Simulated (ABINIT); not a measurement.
CuO in ABINIT: convergence with k mesh

CuO:

```
CELL_PARAMETERS angstrom
2.34465 -1.71340 0.00000
2.34465 1.71340 0.00000
-0.86055 0.00000 5.05944
ATOMIC_POSITIONS crystal
Cu 0.00320 0.49680 0.00000
Cu 0.49680 0.00320 0.50000
O 0.57140 0.40560 0.25370
O 0.40560 0.57140 0.75370
```

```yaml
Program: ABINIT 10.8.3 (patched build)
Task: single point
Functional: RPBE
Potentials_or_basis: PseudoDojo NC SR PBE v0.5 standard
Cutoff: 1252 eV
k_mesh: 1 × 1 × 1
Occupations: gaussian, width 0.05 eV
Spin: no spin polarisation
```

These are the settings of the first run; the series varies k mesh, with any setting tied to it.

Hardware: Arm Neoverse V2, with other jobs on the host.

```
   k mesh  energy less the tightest run, at zero smearing (meV/atom)  pressure (GPa)  largest force (eV/Å)  gap on the mesh (eV)  SCF cycles  CPU time (s)
1 × 1 × 1                                                     962.48           10.43                 1.629                 0.253          15           4.6
2 × 2 × 1                                                     263.40           15.39                 0.599                     -          15            14
3 × 3 × 1                                                      50.93           11.42                 0.689                 0.167          14            29
4 × 4 × 2                                                      -6.48           10.90                 0.796                 0.000          14            83
5 × 5 × 3                                                       2.89           11.09                 0.766                 0.000          14           140
6 × 6 × 3                                                       5.71           11.14                 0.761                 0.000          14           200
8 × 8 × 4                                                       0.69           11.09                 0.785                 0.000          14           430
9 × 9 × 4                                                       0.00           11.06                 0.790                 0.000          14           530
```

Against the tightest run, the energy stays within 1 meV/atom from 8 × 8 × 4 on; the pressure stays within 0.1 GPa from 5 × 5 × 3 on; the gap on the mesh stays within 0.01 eV from 4 × 4 × 2 on. Not settled before the last step: the largest force (to 0.005 eV/Å). Meshes of other sizes hit other points, so gaps and Fermi surfaces needn't settle smoothly. The tightest run that finished is the yardstick and may itself not be fully converged.

Caveat, for the tightest run too: the potentials were made for another functional, which shifts forces and pressure; the run has no spin polarisation; semilocal functionals often make such compounds metallic where correlation or magnetic order opens a gap, which also shifts bond lengths.
